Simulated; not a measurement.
Runs of the program on SnS. It takes space group Cmcm (No. 63, orthorhombic). The conventional cell has a = 4.148 Å, b = 11.480 Å, c = 4.177 Å, α = 90.00°, β = 90.00°, γ = 90.00°. Sn (site symmetry m2m) is surrounded by 5 S at 2.63 to 2.96 Å. S (site symmetry m2m) is surrounded by 5 Sn at 2.63 to 2.96 Å. Measurements of this composition are mostly on another form, of space group No. 62.

```tsv
task	level	spin	cell	k mesh	points for each segment of the path	gap on the mesh (eV)	pressure (GPa)	relaxed volume (Å³/atom)	largest force (eV/Å)
band structure	revPBE	off	as given	7 × 7 × 7	14	0.88	(a)	-	0.41
relaxation of cell and atoms	revPBE	off	relaxed	7 × 7 × 7	-	(b)	0.0	26.94	-
band structure	PBEsol	SOC, no magnetisation	as given	5 × 5 × 5	14	-	-4.4	-	0.49
relaxation of cell and atoms	PBEsol+D4	off	relaxed	7 × 7 × 7	-	0.06	0.0	22.31	0.01
relaxation of cell and atoms	PBEsol+D3(BJ)	off	relaxed	7 × 7 × 7	-	none	0.0	21.92	-
band structure	RPBE	off	as given	7 × 7 × 7	14	0.89	0.4	-	0.40
relaxation of cell and atoms	RPBE	off	relaxed	7 × 7 × 7	-	(c)	0.0	35.91	-
band structure	BLYP	off	as given	7 × 7 × 7	14	0.99	2.8	-	0.37
```

Alike in all rows: potentials or basis built-in PAW; cutoff (eV) 420; smearing fermi-dirac 0.05 eV.

Task: Fill in the values left out.

Result: (a) -0.1; (b) 0.78; (c) 1.38.

Caveats: the PAW data sets come from PBE, with cores solved anew for the run's functional, which leaves a small shift of forces and pressure; spin-orbit coupling is left out, which moves the levels of the heavy elements (some runs); the cell was measured hot, at 905 K (some runs); the plane-wave basis is chosen anew once the cell has moved, so the energies of steps on either side of that aren't comparable (some runs); the k mesh misses the band edges, so the gap on the mesh is wider than the one along the path (some runs); odd divisions of the mesh miss points on the zone boundary, where band edges often lie, so the gap on the mesh can be too wide (some runs); the volume moved by -10 % from the deposited cell, more than functionals usually miss (some runs).

A k mesh can miss the band edges, and rows without SOC leave out spin-orbit coupling on Sn.

A gap of «none» marks a metal or a gap under the smearing width.

Runs at the PBE level aren't shown here.

Timing: 8 timed runs behind this (inputs of 4 atoms) took 13 s to 2.8 min of wall time each (median 43 s), on 2 threads of Intel Xeon at 2.7 GHz. Of these: BLYP band structure, 13 s; RPBE band structure, 13 s; PBEsol+D4 cell relaxation, 42 s; revPBE cell relaxation, 44 s; PBEsol band structure with spin-orbit coupling, 2 min; RPBE cell relaxation, 2.8 min. Launch command: `dft run input.yaml --threads 2 --pin off --max-ram 5632MiB --backend cpu --events-out ev --progress --plain --runs-dir out`. Each time covers all that its run computed. The hosts were shared, so the times are rough. The program was a development build.
